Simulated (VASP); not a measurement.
# RbCl (Pm-3m) in VASP: further runs

The runs below take RbCl through band structure, with revPBE, BLYP, AM05, PW91, r2SCAN.

All numbers are computed with VASP 6.6.1; they aren't measurements. Logs are shortened: lines on timing, memory, paths and dates and some standing lists are left out, and cuts for length are marked.

### Step 1. The structure

Symmetry: Pm-3m, No. 221, cubic system. The conventional cell has a = 3.936 Å, b = 3.936 Å, c = 3.936 Å, α = 90.00°, β = 90.00°, γ = 90.00°. Rb (site symmetry m-3m) has 8 Cl at 3.41 Å as nearest neighbours. Around Cl (site symmetry m-3m) lie 8 Rb at 3.41 Å.

Measurements of this composition are mostly on another form, of space group No. 225.

### Step 2. Band structure, revPBE

File POSCAR:

```
RbCl
1.0
    3.9359705100      0.0000000000      0.0000000000
    0.0000000000      3.9359705100      0.0000000000
    0.0000000000      0.0000000000      3.9359705100
Rb Cl
1 1
Direct
    0.0000000000      0.0000000000      0.0000000000
    0.5000000000      0.5000000000      0.5000000000
```

File INCAR.step1:

```
SYSTEM = RbCl
  PREC = Accurate
  ENCUT = 520
  EDIFF = 1E-6
  ISMEAR = -1
  SIGMA = 0.05
  LREAL = .False.
  LASPH = .True.
  NELM = 60
  ALGO = Fast
  ISIF = 2
  LWAVE = .False.
  LCHARG = .True.
  GGA = RE
  NBANDS = 15
```

File KPOINTS.step1:

```
Automatic mesh
0
Gamma
  7 7 7
  0 0 0
```

File INCAR.step2:

```
SYSTEM = RbCl
  PREC = Accurate
  ENCUT = 520
  EDIFF = 1E-6
  ISMEAR = 0
  SIGMA = 0.05
  LREAL = .False.
  LASPH = .True.
  NELM = 60
  ALGO = Fast
  ISIF = 2
  LWAVE = .False.
  LCHARG = .False.
  GGA = RE
  NBANDS = 15
  ICHARG = 11
```

File KPOINTS.step2:

```
path GXMGRX,MR
20
line-mode
reciprocal
 0.0000000000  0.0000000000  0.0000000000  G
 0.0000000000  0.5000000000  0.0000000000  X

 0.0000000000  0.5000000000  0.0000000000  X
 0.5000000000  0.5000000000  0.0000000000  M

 0.5000000000  0.5000000000  0.0000000000  M
 0.0000000000  0.0000000000  0.0000000000  G

 0.0000000000  0.0000000000  0.0000000000  G
 0.5000000000  0.5000000000  0.5000000000  R

 0.5000000000  0.5000000000  0.5000000000  R
 0.0000000000  0.5000000000  0.0000000000  X

 0.5000000000  0.5000000000  0.0000000000  M
 0.5000000000  0.5000000000  0.5000000000  R
```

Potentials or basis: VASP PAW PBE potentials, release 64 (Rb_sv, Cl).

On the command line:

```console
$ cat potpaw_PBE.64/Rb_sv/POTCAR potpaw_PBE.64/Cl/POTCAR > POTCAR
$ cp INCAR.step1 INCAR
$ cp KPOINTS.step1 KPOINTS
$ mpirun -np 1 vasp_std > vasp.out
$ cp INCAR.step2 INCAR
$ cp KPOINTS.step2 KPOINTS
$ mpirun -np 1 vasp_std > vasp.out
```

OUTCAR:

```text
SYSTEM = RbCl
   PREC = Accurate
   ENCUT = 520
   EDIFF = 1E-6
   ISMEAR = 0
   LREAL = .False.
   LASPH = .True.
   NELM = 60
   ISIF = 2
   GGA = RE
   ICHARG = 11

 ion  position               nearest neighbor table
   1  0.000  0.000  0.000-   2 3.41   2 3.41   2 3.41   2 3.41   2 3.41   2 3.41   2 3.41   2 3.41

   2  0.500  0.500  0.500-   1 3.41   1 3.41   1 3.41   1 3.41   1 3.41   1 3.41   1 3.41   1 3.41

  LATTYP: Found a simple cubic cell.
 ALAT       =     3.9359705100

  Lattice vectors:

 A1 = (   3.9359705100,   0.0000000000,   0.0000000000)
 A2 = (   0.0000000000,   3.9359705100,   0.0000000000)
 A3 = (   0.0000000000,   0.0000000000,   3.9359705100)

Analysis of symmetry for initial positions (statically):
=====================================================================
 Subroutine PRICEL returns:
 Original cell was already a primitive cell.

 Routine SETGRP: Setting up the symmetry group for a
 simple cubic supercell.

 Subroutine GETGRP returns: Found 48 space group operations
 (whereof 48 operations were pure point group operations)
 out of a pool of 48 trial point group operations.

The static configuration has the point symmetry O_h .

Analysis of symmetry for dynamics (positions and initial velocities):
=====================================================================
 Subroutine PRICEL returns:
 Original cell was already a primitive cell.

 Routine SETGRP: Setting up the symmetry group for a
 simple cubic supercell.

 Subroutine GETGRP returns: Found 48 space group operations
 (whereof 48 operations were pure point group operations)
 out of a pool of 48 trial point group operations.

The dynamic configuration has the point symmetry O_h .

 Subroutine INISYM returns: Found 48 space group operations
 (whereof 48 operations are pure point group operations),
 and found     1 'primitive' translations

----------------------------------------------------------------------------------------

                                     Primitive cell

  volume of cell :      60.9755

  direct lattice vectors                    reciprocal lattice vectors
     3.935970510  0.000000000  0.000000000     0.254066944  0.000000000  0.000000000
     0.000000000  3.935970510  0.000000000     0.000000000  0.254066944  0.000000000
     0.000000000  0.000000000  3.935970510     0.000000000  0.000000000  0.254066944

  length of vectors
     3.935970510  3.935970510  3.935970510     0.254066944  0.254066944  0.254066944

  position of ions in fractional coordinates (direct lattice)
     0.000000000  0.000000000  0.000000000
     0.500000000  0.500000000  0.500000000

  ion indices of the primitive-cell ions
   primitive index   ion index
                 1           1
                 2           2

----------------------------------------------------------------------------------------

 KPOINTS: path GXMGRX,MR

Interpolating k-points between supplied coordinates.

 Line segments in fractional coordinates (reciprocal lattice):
    0.000000  0.000000  0.000000  ...  0.000000  0.500000  0.000000
    0.000000  0.500000  0.000000  ...  0.500000  0.500000  0.000000
    0.500000  0.500000  0.000000  ...  0.000000  0.000000  0.000000
    0.000000  0.000000  0.000000  ...  0.500000  0.500000  0.500000
    0.500000  0.500000  0.500000  ...  0.000000  0.500000  0.000000
    0.500000  0.500000  0.000000  ...  0.500000  0.500000  0.500000

 Generated    20 points on each line segment, for a total of    120 k-points:

 Following reciprocal coordinates:
            Coordinates               Weight
  0.000000  0.000000  0.000000      0.008333
  0.000000  0.026316  0.000000      0.008333
  0.000000  0.052632  0.000000      0.008333
  0.000000  0.078947  0.000000      0.008333
  0.000000  0.105263  0.000000      0.008333
  0.000000  0.131579  0.000000      0.008333
[... 16 lines left out ...]
  0.052632  0.500000  0.000000      0.008333
  0.078947  0.500000  0.000000      0.008333
 [... further k-points ...]
   k-points           NKPTS =    120   k-points in BZ     NKDIM =    120   number of bands    NBANDS=     15
   number of dos      NEDOS =    301   number of ions     NIONS =      2
   total plane-waves  NPLWV =  27000
   dimension x,y,z NGX =    30 NGY =   30 NGZ =   30
   dimension x,y,z NGXF=    60 NGYF=   60 NGZF=   60
   ions per type =               1   1
   NGX,Y,Z   is equivalent  to a cutoff of  12.67, 12.67, 12.67 a.u.
   NGXF,Y,Z  is equivalent  to a cutoff of  25.34, 25.34, 25.34 a.u.
 SYSTEM =  RbCl
   PREC   = accura    normal or accurate (medium, high low for compatibility)
   ISTART =      0    job   : 0-new  1-cont  2-samecut
   ICHARG =     11    charge: 1-file 2-atom 10-const
   ISPIN  =      1    spin polarized calculation?
   LNONCOLLINEAR =      F non collinear calculations
   LSORBIT =      F    spin-orbit coupling
   LASPH  =      T    aspherical Exc in radial PAW
   ENCUT  =  520.0 eV  38.22 Ry    6.18 a.u.   7.32  7.32  7.32*2*pi/ulx,y,z
   NELM   =     60;   NELMIN=  2; NELMDL=  0     # of ELM steps
   EDIFF  = 0.1E-05   stopping-criterion for ELM
   LREAL  =      F    real-space projection
   EDIFFG = 0.1E-04   stopping-criterion for IOM
   NSW    =      0    number of steps for IOM
   IBRION =     -1    ionic relax: 0-MD 1-quasi-New 2-CG
   NFREE  =      0    steps in history (QN), initial steepest desc. (CG)
   ISIF   =      2    stress and relaxation
   ISYM   =      2    0-nonsym 1-usesym 2-fastsym
   POTIM  = 0.5000    time-step for ionic-motion
   TEBEG  =    0.0;   TEEND  =   0.0 temperature during run
   PSTRESS=    0.0 pullay stress
   NELECT =      16.0000    total number of electrons
   NUPDOWN=      -1.0000    fix difference up-down
   EMIN   =  10.00;   EMAX   =-10.00  energy-range for DOS
   EFERMI =   0.00;   METHOD = LEGACY
   ISMEAR =     0;   SIGMA  =   0.05  broadening in eV -4-tet -1-fermi 0-gaus
   EFERMI_NEDOS =   21; number of points for ismear=-14 and -15
   IALGO  =     68    algorithm
   IMIX   =      4    mixing-type and parameters
     AMIX     =   0.40;   BMIX     =  1.00
     AMIX_MAG =   1.60;   BMIX_MAG =  1.00
  volume/ion in A,a.u.               =      30.49       205.74
  Fermi-wavevector in a.u.,A,eV,Ry     =   1.048085  1.980593 14.945745  1.098481
  Thomas-Fermi vector in A             =   2.182992
   LORBIT       =      0    0 simple, 1 ext, 2 COOP (PROOUT), +10 PAW based schemes
   GGA     = RE    functional components
   LHFCALC =     F    Hartree Fock is set to
   AEXX    =    0.0000 exact exchange contribution
   IVDW    =     0    specifies the selected vdW correction
   LEPSILON=     F    determine dielectric tensor
   LRPA    =     F    only Hartree local field effects (RPA)
 non-spin polarized calculation
 RMM-DIIS sequential band-by-band and
 Gauss-broadening in eV      SIGMA  =   0.05
  energy-cutoff  :      520.00
  volume of cell :       60.98
 maximum number of plane-waves:      1666
 NGX is ok and might be reduce to    30

 number of electron      15.9999996 magnetization

 Free energy of the ion-electron system (eV)
  ---------------------------------------------------
  ext. energy  EPLUGINS =         0.00000000
  ---------------------------------------------------
  free energy    TOTEN  =        -6.12580327 eV

  energy without entropy =       -6.12580327  energy(sigma->0) =       -6.12580327

 E-fermi :  -0.4214     XC(G=0):  -7.8948

 val. band max:       -0.6371727898   @ k =   0.5000   0.5000   0.0000
 cond. band min:       4.5975333609   @ k =   0.0000   0.0000   0.0000
 fundamental gap:      5.2347061507
 Fermi energy:        -0.4214237964

 k-point     1 :       0.0000    0.0000    0.0000
  band No.  band energies     occupation
      1     -25.2302      2.00000
      2     -13.0228      2.00000
      3      -9.1536      2.00000
      4      -9.1536      2.00000
      5      -9.1536      2.00000
      6      -0.7280      2.00000
      7      -0.7280      2.00000
      8      -0.7280      2.00000
      9       4.5975      0.00000
     10       5.7961      0.00000
     11       5.7961      0.00000
     12      10.3974      0.00000
     13      10.3974      0.00000
     14      10.3974      0.00000
     15      13.3632      0.00000

 k-point     2 :       0.0000    0.0263    0.0000
  band No.  band energies     occupation
      1     -25.2300      2.00000
      2     -13.0229      2.00000
      3      -9.1552      2.00000
      4      -9.1532      2.00000
      5      -9.1532      2.00000
      6      -0.7403      2.00000
      7      -0.7287      2.00000
      8      -0.7287      2.00000
      9       4.6151      0.00000
     10       5.8017      0.00000
     11       5.8119      0.00000
     12      10.3925      0.00000
     13      10.3925      0.00000
     14      10.4018      0.00000
     15      13.3687      0.00000

 k-point     3 :       0.0000    0.0526    0.0000
  band No.  band energies     occupation
      1     -25.2293      2.00000
      2     -13.0233      2.00000
      3      -9.1600      2.00000
      4      -9.1518      2.00000
      5      -9.1518      2.00000
      6      -0.7764      2.00000
      7      -0.7307      2.00000
      8      -0.7307      2.00000
      9       4.6672      0.00000
     10       5.8184      0.00000
     11       5.8591      0.00000
     12      10.3784      0.00000
     13      10.3784      0.00000
     14      10.4150      0.00000
     15      13.2090      0.00000

 k-point     4 :       0.0000    0.0789    0.0000
  band No.  band energies     occupation
      1     -25.2281      2.00000
      2     -13.0239      2.00000
      3      -9.1677      2.00000
      4      -9.1497      2.00000
      5      -9.1497      2.00000
      6      -0.8343      2.00000
      7      -0.7340      2.00000
      8      -0.7340      2.00000
      9       4.7520      0.00000
     10       5.8462      0.00000
     11       5.9366      0.00000
     12      10.3561      0.00000
     13      10.3561      0.00000
     14      10.4369      0.00000
     15      13.0081      0.00000
[... 307 lines left out ...]
 k-point    22 :       0.0263    0.5000    0.0000
  band No.  band energies     occupation
      1     -25.1952      2.00000
      2     -13.0474      2.00000
      3      -9.3544      2.00000
      4      -9.0905      2.00000
      5      -9.0865      2.00000
      6      -2.0992      2.00000
      7      -0.8389      2.00000
      8      -0.8325      2.00000
      9       7.1316      0.00000
     10       7.7011      0.00000
     11       7.9288      0.00000
     12       9.3570      0.00000
     13      10.1165      0.00000
     14      10.1811      0.00000
     15      11.1694      0.00000

 k-point    23 :       0.0526    0.5000    0.0000
  band No.  band energies     occupation
      1     -25.1946      2.00000
      2     -13.0434      2.00000
      3      -9.3586      2.00000
      4      -9.1013      2.00000
      5      -9.0856      2.00000
      6      -2.0859      2.00000
      7      -0.8538      2.00000
      8      -0.8287      2.00000
      9       7.1406      0.00000
     10       7.6963      0.00000
     11       7.9080      0.00000
     12       9.3206      0.00000
     13      10.0628      0.00000
     14      10.3022      0.00000
     15      10.9261      0.00000

 k-point    24 :       0.0789    0.5000    0.0000
  band No.  band energies     occupation
      1     -25.1936      2.00000
      2     -13.0367      2.00000
      3      -9.3655      2.00000
      4      -9.1190      2.00000
      5      -9.0841      2.00000
      6      -2.0642      2.00000
      7      -0.8781      2.00000
      8      -0.8225      2.00000
      9       7.1416      0.00000
     10       7.7048      0.00000
     11       7.8664      0.00000
     12       9.3005      0.00000
     13       9.9782      0.00000
     14      10.4694      0.00000
     15      10.6627      0.00000

 [... further k-points ...]

------------------------ aborting loop because EDIFF is reached ----------------------------------------

  FORCE on cell =-STRESS in cart. coord.  units (eV):
  Direction    XX          YY          ZZ          XY          YZ          ZX
  --------------------------------------------------------------------------------------
  -------------------------------------------------------------------------------------
  Total        0.8667251      0.8667251      0.8667251      0.0000000      0.0000000      0.0000000
  in kB       22.7738509     22.7738509     22.7738509      0.0000000      0.0000000      0.0000000
  external PRESSURE =      22.7738509 kB  Pullay stress =       0.0000000 kB

 VOLUME and BASIS-vectors are now :
 -----------------------------------------------------------------------------
  energy-cutoff  :      520.00
  volume of cell :       60.98
      direct lattice vectors                 reciprocal lattice vectors
     3.935970510  0.000000000  0.000000000     0.254066944  0.000000000  0.000000000
     0.000000000  3.935970510  0.000000000     0.000000000  0.254066944  0.000000000
     0.000000000  0.000000000  3.935970510     0.000000000  0.000000000  0.254066944

 POSITION                                       TOTAL-FORCE (eV/Angst)
 -----------------------------------------------------------------------------------
      0.00000      0.00000      0.00000         0.000000      0.000000      0.000000
      1.96799      1.96799      1.96799         0.000000      0.000000      0.000000
 -----------------------------------------------------------------------------------
    total drift:                                0.000000      0.000000      0.000000

  FREE ENERGIE OF THE ION-ELECTRON SYSTEM (eV)
  ---------------------------------------------------
  free  energy   TOTEN  =        -6.1258032675 eV

  energy  without entropy=       -6.1258032675  energy(sigma->0) =       -6.12580327
```

Wall time 39 s (1 thread of Intel Xeon 6975P-C (Granite Rapids), shared host); peak memory 0.22 GiB.

Results:

- Band gap on the k mesh: 5.25 eV, indirect (least direct gap 5.33 eV)
- Band gap along the path: 5.23 eV, indirect (least direct gap 5.33 eV)

Levels at the corners of the path, in eV from the valence-band top:
```
point  band 6  band 7  band 8  band 9  band 10  band 11
    Γ   -0.09   -0.09   -0.09    5.23     6.43     6.43
    X   -1.47   -0.20   -0.20    7.76     8.34     8.57
    X   -1.47   -0.20   -0.20    7.76     8.34     8.57
    M   -0.82   -0.82    0.00    6.43     7.11     8.98
    M   -0.82   -0.82    0.00    6.43     7.11     8.98
    Γ   -0.09   -0.09   -0.09    5.23     6.43     6.43
    Γ   -0.09   -0.09   -0.09    5.23     6.43     6.43
    R   -1.18   -1.18   -1.18    9.86     9.86     9.86
    R   -1.18   -1.18   -1.18    9.86     9.86     9.86
    X   -1.47   -0.20   -0.20    7.76     8.34     8.57
    M   -0.82   -0.82    0.00    6.43     7.11     8.98
    R   -1.18   -1.18   -1.18    9.86     9.86     9.86
```

Caveat: the log is that of the step along the path at fixed density, whose energy, stress, charges and moments have no meaning; the PAW data sets were made with another functional, which shifts forces and pressure a little.

### Step 3. Band structure, BLYP

POSCAR is that of step 2.

INCAR.step1: that of step 2 with these lines changed.

```diff
@@ -13,3 +13,7 @@
   LCHARG = .True.
-  GGA = RE
+  GGA = B5
+  ALDAX = 1.0
+  AGGAX = 1.0
+  AGGAC = 1.0
+  ALDAC = 0.0
   NBANDS = 15
```

KPOINTS.step1 is that of step 2.

INCAR.step2: that of step 2 with these lines changed.

```diff
@@ -13,3 +13,7 @@
   LCHARG = .False.
-  GGA = RE
+  GGA = B5
+  ALDAX = 1.0
+  AGGAX = 1.0
+  AGGAC = 1.0
+  ALDAC = 0.0
   NBANDS = 15
```

KPOINTS.step2 is that of step 2.

Potentials or basis: VASP PAW PBE potentials, release 64 (Rb_sv, Cl).

On the command line:

```console
$ cat potpaw_PBE.64/Rb_sv/POTCAR potpaw_PBE.64/Cl/POTCAR > POTCAR
$ cp INCAR.step1 INCAR
$ cp KPOINTS.step1 KPOINTS
$ mpirun -np 1 vasp_std > vasp.out
$ cp INCAR.step2 INCAR
$ cp KPOINTS.step2 KPOINTS
$ mpirun -np 1 vasp_std > vasp.out
```

Run time: 46 s. Hardware: 1 thread of Intel Xeon 6975P-C (Granite Rapids), shared host; peak memory 0.23 GiB.

It converged, with:

```
Band gap on the k mesh  : 5.05 eV, indirect (least direct gap 5.12 eV)
Band gap along the path : 5.03 eV, indirect (least direct gap 5.12 eV)
```

Levels at the corners of the path, in eV from the valence-band top:
```
point  band 5  band 6  band 7  band 8  band 9  band 10  band 11  band 12
    Γ   -8.49   -0.09   -0.09   -0.09    5.03     6.28     6.28    10.90
    X   -8.42   -1.50   -0.20   -0.20    7.58     8.16     8.44     9.94
    X   -8.42   -1.50   -0.20   -0.20    7.58     8.16     8.44     9.94
    M   -8.38   -0.82   -0.82    0.00    6.23     6.96     8.84     8.84
    M   -8.38   -0.82   -0.82    0.00    6.23     6.96     8.84     8.84
    Γ   -8.49   -0.09   -0.09   -0.09    5.03     6.28     6.28    10.90
    Γ   -8.49   -0.09   -0.09   -0.09    5.03     6.28     6.28    10.90
    R   -8.81   -1.20   -1.20   -1.20    9.73     9.73     9.73     9.77
    R   -8.81   -1.20   -1.20   -1.20    9.73     9.73     9.73     9.77
    X   -8.42   -1.50   -0.20   -0.20    7.58     8.16     8.44     9.94
    M   -8.38   -0.82   -0.82    0.00    6.23     6.96     8.84     8.84
    R   -8.81   -1.20   -1.20   -1.20    9.73     9.73     9.73     9.77
```

Caveat: the log is that of the step along the path at fixed density, whose energy, stress, charges and moments have no meaning; the PAW data sets were made with another functional, which shifts forces and pressure a little.

[end of part 1 of 2]
